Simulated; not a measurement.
Space group Imm2 (No. 44). a = 3.676 Å, b = 11.134 Å, c = 5.358 Å, α = 90.00°, β = 90.00°, γ = 90.00°
| atom | site | symmetry | x | y | z |
| --- | --- | --- | --- | --- | --- |
| Ga | 4d | m.. | 0.0000 | 0.1592 | 0.0070 |
| S | 4d | m.. | 0.5000 | 0.1660 | 0.7424 |
| S | 2a | mm2 | 0.0000 | 0.0000 | 0.2511 |

Equation of state of this Ga₂S₃ structure (not necessarily the ground state), with shape and atoms relaxed at each volume where symmetry leaves them free. The calculation used an electronic-structure code, DFT r2SCAN, scalar-relativistic, plane waves, PAW.

Cutoff 500 eV; k points 10×10×10 on the computed 5-atom cell (Γ-centred); Gaussian smearing, width 0.02 eV; no spin polarisation.

```
V (Å³/atom) E − E(largest V) (meV/atom) P (GPa) gap on mesh (eV)
     20.616                         2.44     2.66              2.09
     21.274                        -5.38     1.18              2.01
     21.932                        -7.74    -0.01              1.95
     22.590                        -5.66    -0.96              1.89
     23.248                         0.00    -1.76              1.83
```

Fit a third-order Birch–Murnaghan equation to E(V).

V0 = 21.93 Å³/atom, B0 = 36 GPa, B0' = 6.0.

Wall-clock times with 5 atoms in the input, where recorded: r2SCAN cell relaxation, 2.6 min; r2SCAN fixed-volume relaxation (4 runs), 2.9 to 4.2 min each. They ran on one thread (processor not recorded). Each time covers all that its run computed. The program was a development build.
